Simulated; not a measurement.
A plane-wave DFT run (scalar-relativistic PAW potentials unless the input names others): input and command.

```yaml
crystal:
  lattice:
    - [3.5983003419, 0.0, 0.0]
    - [-1.7991501709, 3.1162195065, 0.0]
    - [0.0, 0.0, 5.494]
  atoms:
    - { symbol: Sn, position: [-0.0262692, 0.0, 0.0] }
    - { symbol: S, position: [0.7153007392, 0.3333333333, 0.2639] }
    - { symbol: S, position: [0.3819674059, 0.6666666667, 0.7361] }
basis:
  ecutwfc: 420
kpoints:
  mp_grid: { grid: [12, 12, 6] }
hamiltonian:
  xc: pbe
  dispersion: d3bj
scf:
  occupations: { method: gaussian, width: 0.05 }
  mixing: { algorithm: anderson, beta: 0.005, ndim: 1 }
  max_iter: 60
output:
  forces: true
  eigenvalues: true
  stress: true
```

```bash
dft run input.yaml --threads 2 --pin off --max-ram 5120MiB --backend cpu --events-out ev --progress --plain --runs-dir out
```

Abridged log:
```
Basis set: ecut = 420 eV, 1183 PW (Γ), exchange–correlation on 50×50×80 points (8 copies of the dense FFT grid, shifted against one another)
Bands: 17, of which v1, the nominal top of the filled ones, is band 13 counted from 1 (12 counted from 0)
Symmetry: 2 space group operations
k-points: 242 of 864 (time reversal used)
SCF iter   1: F=—  HF=-7830.013009 eV  |F-HF|=—  |Δ(HF+E_count)|=         —  Δρ=1.51e-3  dr2=1.20e-3  ethr=1.77e-3  ⟨swp⟩=6.3  Hψ=24662  notcnv=0
SCF iter   2: F=—  HF=-7830.012410 eV  |F-HF|=—  |Δ(HF+E_count)|=   5.99e-4  Δρ=1.55e-3  dr2=1.61e-3  ethr=4.60e-6  ⟨swp⟩=2.1  Hψ=9059  notcnv=0
SCF iter   3: F=—  HF=-7830.012392 eV  |F-HF|=—  |Δ(HF+E_count)|=   1.80e-5  Δρ=1.55e-3  dr2=1.59e-3  ethr=4.60e-6  ⟨swp⟩=1.0  Hψ=4114  notcnv=0
SCF iter   4: F=—  HF=-7830.012373 eV  |F-HF|=—  |Δ(HF+E_count)|=   1.87e-5  Δρ=1.54e-3  dr2=1.57e-3  ethr=4.60e-6  ⟨swp⟩=1.0  Hψ=4114  notcnv=0
SCF iter   5: F=—  HF=-7830.012355 eV  |F-HF|=—  |Δ(HF+E_count)|=   1.78e-5  Δρ=1.53e-3  dr2=1.55e-3  ethr=4.60e-6  ⟨swp⟩=1.0  Hψ=4114  notcnv=0
SCF iter   6: F=—  HF=-7830.012338 eV  |F-HF|=—  |Δ(HF+E_count)|=   1.72e-5  Δρ=1.52e-3  dr2=1.53e-3  ethr=4.60e-6  ⟨swp⟩=1.0  Hψ=4114  notcnv=0
SCF iter   7: F=—  HF=-7830.012321 eV  |F-HF|=—  |Δ(HF+E_count)|=   1.73e-5  Δρ=1.51e-3  dr2=1.51e-3  ethr=4.60e-6  ⟨swp⟩=1.0  Hψ=4114  notcnv=0
SCF iter   8: F=—  HF=-7830.012304 eV  |F-HF|=—  |Δ(HF+E_count)|=   1.69e-5  Δρ=1.51e-3  dr2=1.50e-3  ethr=4.60e-6  ⟨swp⟩=1.0  Hψ=4114  notcnv=0
   ...
SCF iter  31: F=—  HF=-7830.011995 eV  |F-HF|=—  |Δ(HF+E_count)|=   8.92e-6  Δρ=1.34e-3  dr2=1.14e-3  ethr=4.43e-6  ⟨swp⟩=1.0  Hψ=4114  notcnv=0
SCF iter  32: F=—  HF=-7830.011933 eV  |F-HF|=—  |Δ(HF+E_count)|=   6.14e-5  Δρ=1.33e-3  dr2=1.13e-3  ethr=3.85e-6  ⟨swp⟩=1.0  Hψ=9196  notcnv=0
Mixer restart at iter 32: flushing history
iteration 32: the SCF's residuals had fallen too slowly under its mixing. It goes on by minimising its free energy, and can end on another state than longer mixing would; under `scf.algorithm: density_mixing` no SCF does so, but by `scf.convergence.dm_fallback`
SCF iter  33: F=—  HF=-7830.011986 eV  |F-HF|=—  |Δ(HF+E_count)|=   5.24e-5  Δρ=6.58e-4  dr2=4.02e-4  ethr=3.85e-6  ⟨swp⟩=3.9  Hψ=36569  notcnv=0
SCF iter  34: F=—  HF=-7830.011827 eV  |F-HF|=—  |Δ(HF+E_count)|=   1.59e-4  Δρ=1.14e-4  dr2=2.19e-5  ethr=1.55e-6  ⟨swp⟩=3.0  Hψ=18380  notcnv=0
SCF iter  35: F=—  HF=-7830.011821 eV  |F-HF|=—  |Δ(HF+E_count)|=   5.89e-6  Δρ=2.73e-5  dr2=5.71e-7  ethr=8.42e-8  ⟨swp⟩=2.7  Hψ=15540  notcnv=0
SCF iter  36: F=—  HF=-7830.011821 eV  |F-HF|=—  |Δ(HF+E_count)|=   2.20e-7  Δρ=5.70e-6  dr2=4.83e-8  ethr=3.85e-10  ⟨swp⟩=3.7  Hψ=16337  notcnv=0
SCF iter  37: F=-7830.011821 eV  HF=-7830.011821 eV  |F-HF|=1.32e-9  |Δ(HF+E_count)|=   1.51e-8  Δρ=1.27e-6  dr2=1.42e-9  ethr=1.86e-10  ⟨swp⟩=2.7  Hψ=14098  notcnv=0
SCF iter  38: F=-7830.011821 eV  HF=-7830.011821 eV  |F-HF|=1.33e-9  |Δ(HF+E_count)|=    0.00e0  Δρ=1.27e-6  dr2=1.43e-9  ethr=5.48e-12  ⟨swp⟩=2.0  Hψ=14151  notcnv=0
SCF 1 converged in 38 iterations: F = -7830.011821 eV  dr2 = 1.43e-9
SCF converged after 38 iterations
Free energy (F): -7830.011821 eV
Harris-Foulkes:  -7830.011821 eV  (|F-HF|=1.33e-9)
Internal energy: -7830.011821 eV  (E = F + TS)
E sigma→0 (E₀):  -7830.011821 eV
Fermi energy:    8.745527 eV
  E_disp       = -1.090382  (pairwise vdW)
--- Forces (eV/Å), atoms counted from 1 ---
  atom   1  Sn     2.32039442     0.00000000     0.00000000
  atom   2  S     -1.16019084     0.46715078     0.99159594
  atom   3  S     -1.16019084    -0.46715078    -0.99159594
--- Stress (GPa, compression-positive) ---
        9.497223       0.000000       0.000000
        0.000000       7.354902       3.615611
        0.000000       3.615611      10.267742
  P = ⅓ Tr σ = 9.0400 GPa (90.400 kbar)
```

One setting here is unusual or wrong in general: mixing far too weak (scf.mixing: not typed → {"algorithm": "anderson", "beta": 0.005, "ndim": 1}). For this cell it did little harm to the result: the run converged in 38 SCF iterations (reference: 6) with an energy at zero smearing within 0.01 meV/atom of the reference's, pressure 9.04 GPa, largest force 2.320 eV/Å, gap on the mesh 1.00 eV. A reference run from the same start on usual settings converged with pressure 9.04 GPa, largest force 2.320 eV/Å, gap on the mesh 1.00 eV.

Time: 27 s on 2 threads of Intel(R) Xeon(R) 6975P-C (Granite Rapids), on a shared host, peak memory 0.86 GiB.